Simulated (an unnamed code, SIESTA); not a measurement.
Given: the input of a run of SIESTA 5.4.2 on NbTe2. Measurements of this composition are mostly on another form, of space group No. 12.

File NbTe2.fdf:

```
SystemName                      NbTe2
SystemLabel                     NbTe2
NumberOfSpecies                 2
NumberOfAtoms                   3
%block ChemicalSpeciesLabel
  1  52 Te
  2  41 Nb
%endblock ChemicalSpeciesLabel

LatticeConstant                 1.0 Ang
%block LatticeVectors
     3.7204640793     0.0000000000     0.0000000000
    -1.8602320396     3.2220164065     0.0000000000
     0.0000000000     0.0000000000     7.1482664684
%endblock LatticeVectors
AtomicCoordinatesFormat         Fractional
%block AtomicCoordinatesAndAtomicSpecies
     0.3333333333     0.6666666667     0.2543677700  1  Te
     0.6666666667     0.3333333333     0.7456322300  1  Te
     0.0000000000     0.0000000000     0.0000000000  2  Nb
%endblock AtomicCoordinatesAndAtomicSpecies

%block kgrid.MonkhorstPack
    8   0   0  0.0
    0   8   0  0.0
    0   0   4  0.0
%endblock kgrid.MonkhorstPack
XC.Functional                   GGA
XC.Authors                      PBEsol
PAO.BasisSize                   DZP
PAO.EnergyShift                 0.003 Ry
Mesh.Cutoff                     800 Ry
OccupationFunction              FD
ElectronicTemperature           0.05 eV
MaxSCFIterations                120
SCF.MustConverge                false
SCF.Mixer.Method                Pulay
SCF.Mixer.Weight                0.25
SCF.Mixer.History               8
SCF.DM.Tolerance                5.0e-05
SCF.H.Tolerance                 1.0e-03 eV
WriteForces                     true
Charge.Mulliken                 end
Charge.Hirshfeld                end
Charge.Voronoi                  end
SaveRho                         true
SaveElectrostaticPotential      true
%block PAO.Basis
  Te 4
  n=5 0 2
    5.613 0.000
  n=5 1 2
    7.253 0.000
  n=4 2 2
    3.260 0.000
  n=5 2 1
    7.253
  Nb 5
  n=4 0 2
    3.366 0.000
  n=5 0 2
    9.113 0.000
  n=4 1 2
    3.905 0.000
  n=5 1 1
    9.113
  n=4 2 2
    7.312 0.000
%endblock PAO.Basis
```

Potentials or basis: PseudoDojo 0.4 standard (PBEsol files), converted to PSML, two zetas on semicore shells, DZP (energy shift 0.003 Ry; two zetas on semicore shells).

Command:

```sh
$ siesta < NbTe2.fdf > NbTe2.out 2>&1
```

Question: What does the same run look like in the unnamed code? Potentials or basis there: all-electron LAPW, scalar-relativistic.

Answer: As run (cutoffs and basis follow the program's own potentials, and thresholds, step limits or extra output files can differ):

input.yaml

```yaml
crystal:
  lattice:
    - [3.7204640793, 0.0, 0.0]
    - [-1.8602320396, 3.2220164065, 0.0]
    - [0.0, 0.0, 7.1482664684]
  atoms:
    - { symbol: Te, position: [0.3333333333, 0.6666666667, 0.25436777] }
    - { symbol: Te, position: [0.6666666667, 0.3333333333, 0.74563223] }
    - { symbol: Nb, position: [0.0, 0.0, 0.0] }
kpoints:
  mp_grid: { grid: [8, 8, 4] }
scf:
  occupations: { method: fermi_dirac, width: 0.05 }
hamiltonian:
  xc: pbesol
  pseudopotentials: { kind: all_electron, lapw: { basis_error: 0.001 } }
output:
  forces: true
  stress: true
  eigenvalues: true
  populations: true
```

Potentials or basis: all-electron LAPW, scalar-relativistic.

Command:

```bash
$ dft run input.yaml --threads 2 --pin off --max-ram 8192MiB --backend cpu --events-out ev --progress --plain --runs-dir out
```

Both were run:

|  | SIESTA | unnamed code |
| --- | --- | --- |
| Pressure | -2.3 GPa | -3.5 GPa |

Where the unnamed code's input types no cutoff or centring, it takes its own default and a Γ-centred mesh.

Pressure is positive in compression.

Wall times with 3 atoms in the input: PBEsol single point in the unnamed code, 13 s on 2 threads, on Arm Neoverse V2. The hosts were shared, and the unnamed code was a development build.
